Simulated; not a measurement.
MoF6 on the (111) surface of HfO2, space group Fm-3m (No. 225), its top face closed with OH (H on the anions), its bottom face bare (top face towards +c; held atoms: 1, 2, 3, 4, 5, 6, 7, 8, 9, 10, 11, 12, 13, 14, 15, 16, 17, 18, 19, 20, 21, 22, 23, 24), one molecule per 44.6 Å². Starting structure (flat, lowest atom F over a bridge H-H site; the molecule's atoms stand last):

```xyz
55
Lattice="7.1741 0.0000 0.0000 -3.5871 6.2130 0.0000 0.0000 0.0000 31.1629" Properties=species:S:1:pos:R:3 pbc="T T T"
O     1.7935    3.1065    8.0000
O     3.5871    0.0000    8.0000
O    -1.7935    3.1065    8.0000
O     0.0000    0.0000    8.0000
Hf    1.7935    1.0355    8.7322
Hf    0.0000    4.1420    8.7322
Hf    5.3806    1.0355    8.7322
Hf    3.5871    4.1420    8.7322
O     3.5871    2.0710    9.4644
O     1.7935    5.1775    9.4644
O     0.0000    2.0710    9.4644
O    -1.7935    5.1775    9.4644
O     3.5871    4.1420   10.9288
O     5.3806    1.0355   10.9288
O     0.0000    4.1420   10.9288
O     1.7935    1.0355   10.9288
Hf    3.5871    2.0710   11.6610
Hf    1.7935    5.1775   11.6610
Hf    0.0000    2.0710   11.6610
Hf   -1.7935    5.1775   11.6610
O    -1.7935    3.1065   12.3932
O     0.0000    0.0000   12.3932
O     1.7935    3.1065   12.3932
O     3.5871    0.0000   12.3932
O    -1.7877    5.1810   13.8258
O     0.0058    2.0745   13.8258
O     1.7994    5.1810   13.8258
O     3.5929    2.0745   13.8258
Hf   -1.8262    3.0853   14.5602
Hf   -0.0327   -0.0212   14.5602
Hf    1.7609    3.0853   14.5602
Hf    3.5544   -0.0212   14.5602
O     0.0267    4.1572   15.3119
O     1.8202    1.0507   15.3119
O     3.6137    4.1572   15.3119
O     5.4073    1.0507   15.3119
O    -1.5289    3.2903   17.1119
O     0.2646    0.1838   17.1119
O     2.0581    3.2903   17.1119
O     3.8517    0.1838   17.1119
H     5.0306    3.9712   17.4386
H     6.8241    0.8647   17.4386
H     1.4435    3.9712   17.4386
H     3.2371    0.8647   17.4386
H    -0.7506    3.8051   16.7384
H     1.0429    0.6986   16.7384
H     2.8365    3.8051   16.7384
H     4.6300    0.6986   16.7384
Mo    2.1400    3.8881   21.6286
F     3.3276    2.4827   21.6286
F     0.9524    5.2936   21.6286
F     3.5455    5.0757   21.6286
F     0.7346    2.7005   21.6286
F     2.1400    3.8881   23.4686
F     2.1400    3.8881   19.7886
```

All numbers below come from DFT PBE+D3(BJ), scalar-relativistic, plane waves, PAW. Plane waves to 420 eV, a k mesh through Γ of 3×3×1 on the computed 55-atom cell and Gaussian smearing (0.05 eV); no spin polarisation. A dipole correction removes the field between periodic images along c.

E_ads is per molecule, from the clean relaxed slab and the free relaxed molecule; negative means bound; no zero-point or thermal terms, forces under 0.04 eV/Å, and the free molecule is spin-polarised where open-shell. Heights count from the highest slab atom.

(1) How strongly does it adsorb?

(2) Does the molecule survive, and how close does it come to the surface?

(3) How does the dipole along +c change?

Each end is the local minimum that its start leads to.

## Answers

(1) -0.46 eV.

(2) It stays whole. Its lowest atom lies 1.28 Å over the highest slab atom; shortest contacts F–H 1.98 Å.

(3) The dipole changes by -0.113 e·Å a cell.

The reference crystal is the fluorite-type form of HfO2, which isn't its usual structure.

Wall-clock times, where recorded: PBE+D3(BJ) cell relaxation (3 atoms), 2.6 s on 4 threads; PBE+D3(BJ) single point (3 runs, 7 to 55 atoms), 3.6 to 99 s each on 8 threads; PBE+D3(BJ) relaxation (3 runs, 7 to 55 atoms), 21 s to 52 min each on 4 to 8 threads. They ran on various AMD EPYC, Arm Neoverse and Intel Xeon processors. Launch command of the longest: `dft run input.yaml --threads 8 --pin off --max-ram 20480MiB --backend cpu --events-out ev --progress --plain --runs-dir out`. Each time covers all that its run computed. The hosts were shared, and the program was a development build.
